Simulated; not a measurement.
Input file:

```yaml
crystal:
  lattice:
    - [2.0987845768, 1.2117338403, 6.6206356775]
    - [-2.0987845768, 1.2117338403, 6.6206356775]
    - [0.0, -2.4234676808, 6.6206356774]
  atoms:
    - { symbol: Ag, position: [0.0, 0.0, 0.0] }
    - { symbol: Bi, position: [0.5, 0.5, 0.5] }
    - { symbol: Se, position: [0.7455783309, 0.7455783309, 0.7455783309] }
    - { symbol: Se, position: [0.2544216691, 0.2544216691, 0.2544216691] }
basis:
  ecutwfc: 420
kpoints:
  mp_grid: { grid: [12, 12, 12] }
  band_path:
    path:
      - [[0.0, 0.0, 0.0], [0.5, 0.5, 0.5], [0.81100153, 0.18899847, 0.5]]
      - [[0.5, -0.18899847, 0.18899847], [0.5, 0.0, 0.0], [0.0, 0.0, 0.0], [0.34449924, -0.34449924, 0.0]]
      - [[0.65550076, 0.0, 0.34449924], [0.5, 0.0, 0.5], [0.0, 0.0, 0.0]]
    npoints: 14
hamiltonian:
  xc: pbe
scf:
  occupations: { method: gaussian, width: 0.01 }
output:
  forces: true
  stress: true
  eigenvalues: true
  populations: true
  dos: { projected: true, de: 0.02, nscf_kmesh: { grid: [18, 18, 18] } }
  bader: true
```

It can be run as
```bash
dft run input.yaml --threads 1 --pin off --backend cpu --events-out ev --progress --plain --runs-dir out  # memory cap (--max-ram) not shown
```

All numbers below come from an electronic-structure code, DFT PBE, scalar-relativistic, plane waves, PAW.

Part of what the program printed, abridged:

```
Pseudopotentials: kind: paw
Pseudopotential: Ag, paw, valence charge 19, recommended cutoff 420 eV (normal)
Pseudopotential: Bi, paw, valence charge 15, recommended cutoff 420 eV (normal)
Pseudopotential: Se, paw, valence charge 16, recommended cutoff 420 eV (normal)
Functional definition: PBE
Crystal: 4 atoms, lattice volume = 101.024 Å³
Basis set: ecut = 420 eV, 1955 PW (Γ), FFT grids on a1−a3, a2−a3, a3, exchange–correlation on 60×60×96 points (8 copies of the dense FFT grid, shifted against one another)
Bands: 40, of which v1, the nominal top of the filled ones, is band 33 counted from 1 (32 counted from 0)
Symmetry: 12 space group operations
Space group: R-3m (ITA 166), of the structure as read, at distance tolerance 4.7e-5 Å
k-points: 189 of 1728
Initial density: superposition of atomic densities (neutral atoms: chi_scale 0, normalization atom), corrected by the library's trained network
Initial wavefunctions: pseudopotential atomic-orbital guess
Functional: x = pbe(κ = 0.804, μ = 0.21951497), c = pbe(β = 0.06672455)
SCF iter   1: F=—  HF=-30926.315033 eV  |F-HF|=—  |Δ(HF+E_count)|=         —  Δρ=1.07e-3  dr2=2.03e-3  ethr=1.77e-3  ⟨swp⟩=6.6  Hψ=28115  notcnv=0
SCF iter   2: F=—  HF=-30926.316490 eV  |F-HF|=—  |Δ(HF+E_count)|=   1.46e-3  Δρ=5.49e-4  dr2=3.30e-4  ethr=3.08e-6  ⟨swp⟩=3.2  Hψ=16272  notcnv=0  defer=397
SCF iter   3: F=—  HF=-30926.316565 eV  |F-HF|=—  |Δ(HF+E_count)|=   7.44e-5  Δρ=2.07e-4  dr2=4.99e-5  ethr=5.00e-7  ⟨swp⟩=2.4  Hψ=11741  notcnv=0  defer=397
SCF iter   4: F=—  HF=-30926.316565 eV  |F-HF|=—  |Δ(HF+E_count)|=   5.08e-7  Δρ=5.11e-5  dr2=2.59e-6  ethr=7.56e-8  ⟨swp⟩=2.4  Hψ=11334  notcnv=0  defer=397
SCF iter   5: F=—  HF=-30926.316566 eV  |F-HF|=—  |Δ(HF+E_count)|=   1.05e-6  Δρ=1.65e-5  dr2=2.21e-7  ethr=3.93e-9  ⟨swp⟩=2.1  Hψ=10466  notcnv=0  defer=397
SCF iter   6: F=-30926.316566 eV  HF=-30926.316566 eV  |F-HF|=6.03e-9  |Δ(HF+E_count)|=   1.64e-7  Δρ=4.25e-6  dr2=2.08e-8  ethr=1.52e-10  ⟨swp⟩=9.6  Hψ=35634  notcnv=0
SCF 1 converged in 6 iterations: F = -30926.316566 eV  dr2 = 2.08e-8
SCF converged after 6 iterations
Free energy (F): -30926.316566 eV
Harris-Foulkes:  -30926.316566 eV  (|F-HF|=6.03e-9)
Internal energy: -30926.316566 eV  (E = F + TS)
E sigma→0 (E₀):  -30926.316566 eV
Fermi energy:    10.329611 eV
--- Per-component energies (eV) ---
  E_band       = -1151.386865
  E_kinetic    = 1064.297998
  E_local      = -9043.184408  (includes V_loc(G=0)·N_el)
  E_nonlocal   = -546.555513
  E_hartree    = 4105.854231
  E_xc         = -543.745269
  E_vxc        = -574.119579  (∫ρ·V_xc dr)
  E_paw        = -18389.836876  (= ΣΔE_a)
  E_vpaw       = -263.530565  (= ΣTr[D̂ρ^β])
  E_aug_tail   = -0.001288  (compensation charges beyond the density's cutoff)
  E_ewald      = -7573.145440
  E_smearing   =  0.000000  (= −TS)
--- Forces (eV/Å), atoms counted from 1 ---
  atom   1  Ag     0.00000000     0.00000000     0.00000000
  atom   2  Bi     0.00000000     0.00000000     0.00000000
  atom   3  Se     0.00000000     0.00000000    -0.00046016
  atom   4  Se     0.00000000     0.00000000     0.00046016
--- Stress (GPa, compression-positive) ---
       -0.000879       0.000000       0.000000
        0.000000      -0.000879       0.000000
        0.000000       0.000000      -0.001027
  P = ⅓ Tr σ = -0.0009 GPa (-0.009 kbar)
--- Band table (eV; the first three rows and the last of 189) ---
  k-point 0: bands = ["-80.6930", "-44.2049", "-44.2023", "-44.2023", "-37.1812", "-37.1812", "-37.1811", "-37.1811", "-37.1801", "-37.1800", "-37.1781", "-37.1781", "-37.1780", "-37.1780", "-12.9803", "-12.9803", "-12.9769", "-12.9666", "-12.9666", "-3.9076", "-2.3366", "0.5649", "6.0914", "6.0914", "6.3880", "6.8397", "6.8397", "7.8369", "8.3834", "8.3834", "8.5021", "9.6888", "9.6888", "10.9995", "11.8440", "11.8440", "13.8313", "17.0929", "17.3657", "17.3657"]
  k-point 1: bands = ["-80.6930", "-44.2049", "-44.2023", "-44.2023", "-37.1812", "-37.1812", "-37.1811", "-37.1811", "-37.1801", "-37.1800", "-37.1781", "-37.1781", "-37.1780", "-37.1780", "-12.9809", "-12.9788", "-12.9760", "-12.9676", "-12.9668", "-3.8496", "-2.3203", "0.5463", "6.0215", "6.0958", "6.3195", "6.8084", "6.8206", "7.4560", "8.3644", "8.5207", "8.9757", "9.0750", "9.5346", "11.2729", "11.7524", "12.0467", "14.4244", "16.4940", "17.1207", "17.2467"]
  k-point 2: bands = ["-80.6930", "-44.2049", "-44.2024", "-44.2023", "-37.1812", "-37.1812", "-37.1811", "-37.1811", "-37.1801", "-37.1800", "-37.1781", "-37.1781", "-37.1780", "-37.1780", "-12.9829", "-12.9750", "-12.9735", "-12.9698", "-12.9671", "-3.6795", "-2.2754", "0.4692", "5.8559", "6.0964", "6.1581", "6.7235", "6.7865", "7.1831", "7.9930", "8.3115", "8.6310", "9.2027", "9.6824", "11.1219", "12.3192", "12.4903", "14.9659", "15.8633", "16.6027", "17.1642"]
  k-point 188: bands = ["-80.6930", "-44.2049", "-44.2023", "-44.2023", "-37.1812", "-37.1812", "-37.1811", "-37.1811", "-37.1801", "-37.1801", "-37.1781", "-37.1781", "-37.1780", "-37.1780", "-12.9803", "-12.9803", "-12.9769", "-12.9666", "-12.9666", "-3.7043", "-2.7620", "0.9900", "5.9008", "6.0683", "6.0683", "6.8314", "6.8314", "7.5580", "8.8415", "8.8415", "9.0088", "9.0088", "9.5794", "10.4518", "12.4394", "12.4394", "14.6763", "15.5318", "16.4947", "16.4947"]
--- Löwdin populations: 4 sites ---
  site symbol q [e]
     0     Ag     18.4786
     1     Bi     14.3401
     2     Se     16.5029
     3     Se     16.5029
  spilling = 0.002659 (of n_electrons = 66.000000)
--- Bader charges: 4 sites ---
  site symbol charge [e]  shift [e]
     0     Ag      0.3356     0.0000
     1     Bi      1.0206     0.0000
     2     Se     -0.6781     0.0000
     3     Se     -0.6781     0.0000
  estimated error of the sums over rays = 2.7e-4 e
```

The calculation finished and met its thresholds.

Spin–orbit coupling is left out, which can shift energies with elements as heavy as these.

The PBE single point behind this (4 atoms in its input) needed 2 min (wall time) on one thread (processor not recorded). The program was a development build.
